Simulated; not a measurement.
A plane-wave DFT run (scalar-relativistic PAW potentials unless the input names others): input and command.

```yaml
crystal:
  lattice:
    - [1.7187162861, -2.1279588529, 0.0]
    - [1.7187162861, 2.1279588529, 0.0]
    - [0.0, 0.0, 5.4754457664]
  atoms:
    - { symbol: H, position: [0.5460341066, 0.4539658934, 0.4601658015], spin: 2.0 }
    - { symbol: H, position: [0.4539658934, 0.5460341066, 0.9601658015] }
    - { symbol: F, position: [0.7633674214, 0.2366325786, 0.3778341985] }
    - { symbol: F, position: [0.2366325786, 0.7633674214, 0.8778341985] }
basis:
  ecutwfc: 420
kpoints:
  mp_grid: { grid: [8, 8, 6] }
hamiltonian:
  xc: pbe
scf:
  occupations: { method: gaussian, width: 0.02 }
  max_iter: 50
output:
  forces: true
  eigenvalues: true
  stress: true
```

```bash
dft run input.yaml --threads 1 --pin off --max-ram 1331MiB --backend cpu --events-out ev --progress --plain --runs-dir out
```

**Question.** Will this input run?

**Answer.** The program refuses it, because of a moment without spin polarisation (crystal.atoms[0].spin: not typed → 2.0). Without that key it is accepted.

Abridged log:
```
Error: inconsistent input (magnetization.spin_polarized): false but per-atom `spin:`, `per_species`, `initial_magnetization`, `magnetic_field`, or `spin_locking` is set
```